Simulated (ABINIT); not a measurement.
# CuO (Tenorite) (C2/c) in ABINIT: band structure with PBEsol

Aim: the band structure of CuO (Tenorite) with PBEsol.

Program: ABINIT 10.8.3 (patched build). These are calculated values, not measurements. Logs are shortened: lines on timing, memory, paths and dates and some standing lists are left out, and cuts for length are marked. The log counts tension as positive stress, the text compression.

### Step 1. The structure

It takes space group C2/c (No. 15, monoclinic). The conventional cell has a = 4.684 Å, b = 3.423 Å, c = 5.129 Å, α = 90.00°, β = 99.54°, γ = 90.00°. Around Cu (site symmetry -1) lie 4 O at 1.95 to 1.96 Å. O (site symmetry 2) has 4 Cu at 1.95 to 1.96 Å as nearest neighbours.

### Step 2. Band structure, PBEsol

Input file run.abi:

```
# Datasets: ground state, then fixed potential
ndtset 2

# Pseudopotentials
pp_dirpath "./"
pseudos "Cu.GGA_PBE-JTH.xml, O.GGA_PBE-JTH.xml"

# Structure
acell 3*1.0
rprim
     4.4254551250    -3.2338883171     0.0000000000
     4.4254551250     3.2338883171     0.0000000000
    -1.6063190351     0.0000000000     9.5579879301
ntypat 2
znucl 29 8
natom 4
typat 1 1 2 2
xred
     0.5000000000     0.0000000000     0.5000000000
     0.0000000000     0.5000000000     0.0000000000
     0.4184000000     0.5816000000     0.7500000000
     0.5816000000     0.4184000000     0.2500000000
chkprim 0
chksymtnons 0
tolsym 1.0e-6

# Plane-wave basis
ecut 26.0
pawecutdg 48.0
pawxcdev 0

# Exchange and correlation
ixc -116133

# Bands and occupations
occopt 3
tsmear 0.05 eV

# SCF cycle
nstep 100

# Output
iomode 3
prtwf 0
prteig 0
prtebands 0
prtden1 1
prtvha1 1
prtvclmb1 1
prtpot1 1

# Dataset 1
kptopt1 1
ngkpt1 10 10 5
nshiftk1 1
shiftk1 0.0 0.0 0.0
nband1 30
tolvrs1 1.0e-9

# Dataset 2: bands along G-Y-F-L-I
iscf2 -2
getden2 1
nband2 36
nbdbuf2 4
tolwfr2 1.0e-11
kptopt2 -4
ndivsm2 6
prteig2 1
prtvol2 -3
kptbounds2
     0.0000000000     0.0000000000     0.0000000000
    -0.5000000000    -0.5000000000     0.0000000000
    -0.5247847702    -0.5247847702     0.3275098836
    -0.5000000000    -0.5000000000     0.5000000000
    -0.6335075857    -0.3664924143     0.5000000000
```

Potentials or basis: JTH PAW PBE v2.0.

Launch:

```sh
$ abinit run.abi > log 2>&1
```

run.abo:

```text
.Version 10.8.3 of ABINIT
 DATASET    1 : space group C2/c (# 15); Bravais mC (1-face-center monocl.)
================================================================================
 Values of the parameters that define the memory need for DATASET  1.
     intxc =       0    ionmov =       0      iscf =      17    lmnmax =      18
     lnmax =       6     mgfft =      48  mpssoang =       3    mqgrid =    3001
     natom =       4  nloc_mem =       2    nspden =       1   nspinor =       1
    nsppol =       1      nsym =       4    n1xccc =       1    ntypat =       2
    occopt =       3   xclevel =       2
       mpw =        1749          nfft =       34992          nkpt =         141
 PAW method is used; the additional fine FFT grid is defined by:
   mgfftf=        64    nfftf =     82944
================================================================================
================================================================================

 DATASET    2 : space group C2/c (# 15); Bravais mC (1-face-center monocl.)
================================================================================
 Values of the parameters that define the memory need for DATASET  2.
     intxc =       0    ionmov =       0      iscf =      -2    lmnmax =      18
     lnmax =       6     mgfft =      48  mpssoang =       3    mqgrid =    3001
     natom =       4  nloc_mem =       2    nspden =       1   nspinor =       1
    nsppol =       1      nsym =       4    n1xccc =       1    ntypat =       2
    occopt =       3   xclevel =       2
       mpw =        1749          nfft =       34992          nkpt =          65
 PAW method is used; the additional fine FFT grid is defined by:
   mgfftf=        64    nfftf =     82944
================================================================================
================================================================================

--------------------------------------------------------------------------------
------------- Echo of variables that govern the present computation ------------
--------------------------------------------------------------------------------
 -outvars: echo values of preprocessed input variables --------
            acell      1.0000000000E+00  1.0000000000E+00  1.0000000000E+00 Bohr
              amu      6.35460000E+01  1.59994000E+01
          chkprim           0
      chksymtnons           0
             ecut      2.60000000E+01 Hartree
           getden1          0
           getden2          1
[... 1148 lines left out ...]
 reduced coordinates (array xred) for    4 atoms
       0.500000000000     -0.000000000000      0.500000000000
      -0.000000000000      0.500000000000      0.000000000000
       0.418400000000      0.581600000000      0.750000000000
       0.581600000000      0.418400000000      0.250000000000

 cartesian coordinates (angstrom) at end:
    1      0.74591128609860    -0.85564999942690     2.52893469563177
    2      1.17092499921757     0.85564999942690     0.00000000000000
    3      1.70432942875669     0.27928415981294     3.79340204344765
    4      2.12934314187566    -0.27928415981294     1.26446734781588
 length scales=  1.000000000000  1.000000000000  1.000000000000 bohr
              =  0.529177210544  0.529177210544  0.529177210544 angstroms
 Eigenvalues (hartree) for nkpt=  65  k points:
 kpt#   1, nband= 36, wtk=  1.00000, kpt=  0.0000  0.0000  0.0000 (reduced coord)
  -3.92280   -3.92278   -2.36768   -2.36767   -2.36642   -2.36610   -2.35137   -2.35135
  -0.52836   -0.47845   -0.10018   -0.00266    0.01213    0.08108    0.08809    0.08820
   0.09042    0.09428    0.10412    0.10769    0.11620    0.12262    0.12473    0.14332
   0.21137    0.23837    0.26374    0.41870    0.50058    0.68863    0.77362    0.79918
   0.81057    0.82403    0.86339    0.88387
 kpt#   2, nband= 36, wtk=  1.00000, kpt= -0.0143 -0.0143  0.0000 (reduced coord)
  -3.92280   -3.92278   -2.36768   -2.36767   -2.36642   -2.36610   -2.35137   -2.35135
  -0.52827   -0.47842   -0.10004   -0.00266    0.01211    0.08044    0.08633    0.08786
   0.09150    0.09456    0.10392    0.10822    0.11668    0.12270    0.12476    0.14329
   0.21135    0.23808    0.26422    0.41920    0.50033    0.68823    0.77358    0.79676
   0.81254    0.82401    0.86250    0.88213
 kpt#   3, nband= 36, wtk=  1.00000, kpt= -0.0286 -0.0286  0.0000 (reduced coord)
  -3.92280   -3.92278   -2.36768   -2.36767   -2.36642   -2.36610   -2.35137   -2.35135
  -0.52802   -0.47835   -0.09963   -0.00264    0.01206    0.07855    0.08323    0.08708
   0.09277    0.09515    0.10350    0.10961    0.11796    0.12297    0.12488    0.14320
   0.21131    0.23725    0.26565    0.42070    0.49959    0.68695    0.77345    0.79189
[... 359 lines left out ...]
   0.19283    0.19283    0.40921    0.40921    0.53246    0.53246    0.65191    0.65191
   0.74266    0.74266    0.87507    0.87507
 kpt#  64, nband= 36, wtk=  1.00000, kpt= -0.6232 -0.3768  0.5000 (reduced coord)
  -3.92275   -3.92275   -2.36808   -2.36808   -2.36625   -2.36625   -2.35163   -2.35163
  -0.47594   -0.47594   -0.03194   -0.03194   -0.01695   -0.01695    0.01672    0.01672
   0.11011    0.11011    0.11930    0.11930    0.13804    0.13804    0.14967    0.14967
   0.19283    0.19283    0.41149    0.41149    0.53316    0.53316    0.65010    0.65010
   0.74205    0.74205    0.87897    0.87897
 kpt#  65, nband= 36, wtk=  1.00000, kpt= -0.6335 -0.3665  0.5000 (reduced coord)
  -3.92275   -3.92275   -2.36807   -2.36807   -2.36625   -2.36625   -2.35163   -2.35163
  -0.47640   -0.47640   -0.03057   -0.03057   -0.01855   -0.01855    0.01699    0.01699
   0.11072    0.11072    0.11912    0.11912    0.13772    0.13772    0.14921    0.14921
   0.19268    0.19268    0.41356    0.41356    0.53404    0.53404    0.64863    0.64863
   0.74169    0.74169    0.88155    0.88180

== END DATASET(S) ==============================================================
================================================================================

 -outvars: echo values of variables after computation  --------
            acell      1.0000000000E+00  1.0000000000E+00  1.0000000000E+00 Bohr
           etotal1    -4.2782255242E+02
            fcart1     1.0423320490E-20  2.1684043450E-19 -2.9168680550E-21
                       1.0423320490E-20  2.1684043450E-19 -2.9168680550E-21
                       1.4891259599E-19 -6.5583745561E-03 -1.0786470360E-20
                      -1.6975923697E-19  6.5583745561E-03  1.6620206470E-20
            rprim      4.4254551250E+00 -3.2338883171E+00  0.0000000000E+00
                       4.4254551250E+00  3.2338883171E+00  0.0000000000E+00
                      -1.6063190351E+00  0.0000000000E+00  9.5579879301E+00
           strten1     1.0068560492E-04  5.2148326802E-06  1.4577400833E-04
                       0.0000000000E+00  1.9569428026E-05  0.0000000000E+00
           xangst      7.4591128610E-01 -8.5564999943E-01  2.5289346956E+00
                       1.1709249992E+00  8.5564999943E-01  0.0000000000E+00
                       1.7043294288E+00  2.7928415981E-01  3.7934020434E+00
                       2.1293431419E+00 -2.7928415981E-01  1.2644673478E+00
             xred      5.0000000000E-01 -1.0728731168E-17  5.0000000000E-01
                      -7.0879119052E-18  5.0000000000E-01  0.0000000000E+00
                       4.1840000000E-01  5.8160000000E-01  7.5000000000E-01
                       5.8160000000E-01  4.1840000000E-01  2.5000000000E-01
 Calculation completed.
```

It took 6.7 min on 1 thread of Arm Neoverse V2, shared host; peak memory 0.3 GiB.

What came out:

- Free energy: -11641.6447 eV
- Pressure: -2.5 GPa
- Largest force: 0.337 eV/Å
- Band gap on the k mesh: none (metal or under the smearing width)
- Valence electrons inside the program's atomic spheres: Cu 17.31; O 4.49

Forces on the atoms (eV/Å):
```
Cu   0.000  0.000  0.000
Cu   0.000  0.000  0.000
O    0.000 -0.337  0.000
O    0.000  0.337  0.000
```

Stress tensor (GPa, compression positive):
```
-2.96  0.00 -0.58
 0.00 -0.15  0.00
-0.58  0.00 -4.29
```

Levels at the corners of the path, in eV from the Fermi level:
```csv
point,band 22,band 23,band 24,band 25,band 26,band 27,band 28,band 29
Γ,-2.20,-2.14,-1.64,0.22,0.95,1.64,5.86,8.09
Y,-2.11,-1.66,-1.19,-0.64,1.08,3.17,6.97,8.38
F,-1.83,-1.33,-1.31,-0.66,0.18,4.09,6.02,8.57
L,-1.64,-1.29,-1.29,-0.42,-0.42,5.07,5.07,8.91
I,-1.79,-1.48,-1.48,-0.29,-0.29,5.72,5.72,9.00
```

Caveat: the PAW data sets were made with another functional, which shifts forces and pressure a little; the run has no spin polarisation; semilocal functionals often make such compounds metallic where correlation or magnetic order opens a gap, which also shifts bond lengths. With open d or f shells a metallic result of PBEsol can be an artefact of self-interaction; +U or a hybrid may open a gap.
